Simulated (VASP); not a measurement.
Crystal: VRu.

```xyz
2
Lattice="2.9440 0.0000 0.0000 0.0000 2.9440 0.0000 0.0000 0.0000 3.1260" Properties=species:S:1:pos:R:3 pbc="T T T"
Ru    0.0000    0.0000    0.0000
V     1.4720    1.4720    1.5630
```

| Quantity | Value |
| --- | --- |
| Program | VASP 6.6.1 |
| Task | single point |
| Functional | PBE |
| Potentials or basis | VASP PAW PBE potentials, release 64 (Ru_pv, V_sv) |
| Cutoff | 520 eV |
| k mesh | 9 × 9 × 9 |
| Occupations | fermi-dirac, width 0.05 eV |
| Spin | collinear spin, ferromagnetic start |
| Starting moments | [1.0, 2.0] μB |

On this cell: pressure 1.0 GPa; largest force under 0.003 eV/Å; net moment 0.12 μB per cell; band gap on the k mesh none (metal or under the smearing width).

The same run follows on a disturbed copy (atoms moved at random, drawn with an rms of 0.05 Å):

```xyz
2
Lattice="2.9440 0.0000 0.0000 0.0000 2.9440 0.0000 0.0000 0.0000 3.1260" Properties=species:S:1:pos:R:3 pbc="T T T"
Ru    0.0323   -0.0053   -0.0055
V     1.4516    1.3697    1.5847
```

Q: What changes?

A: The energy (extrapolated to zero smearing) moves by +7.2 meV/atom; pressure 1.9 GPa; largest force 0.264 eV/Å; net moment 0.00 μB per cell; band gap on the k mesh none (metal or under the smearing width).

Forces on the atoms (eV/Å):
```
Ru  -0.130 -0.226  0.039
V    0.130  0.226 -0.039
```

Stress tensor (GPa, compression positive):
```
 3.80  0.39 -0.04
 0.39  3.18 -0.05
-0.04 -0.05 -1.26
```

Cost: of two timed runs behind this (PBE single point; inputs of 2 atoms), the shorter needed 54 s of wall time and the longer 8.4 min, on one MPI rank of Intel Xeon Platinum 8488C (Sapphire Rapids). Launch command: `mpirun -np 1 vasp_std > vasp.out`. The hosts were shared with other jobs.
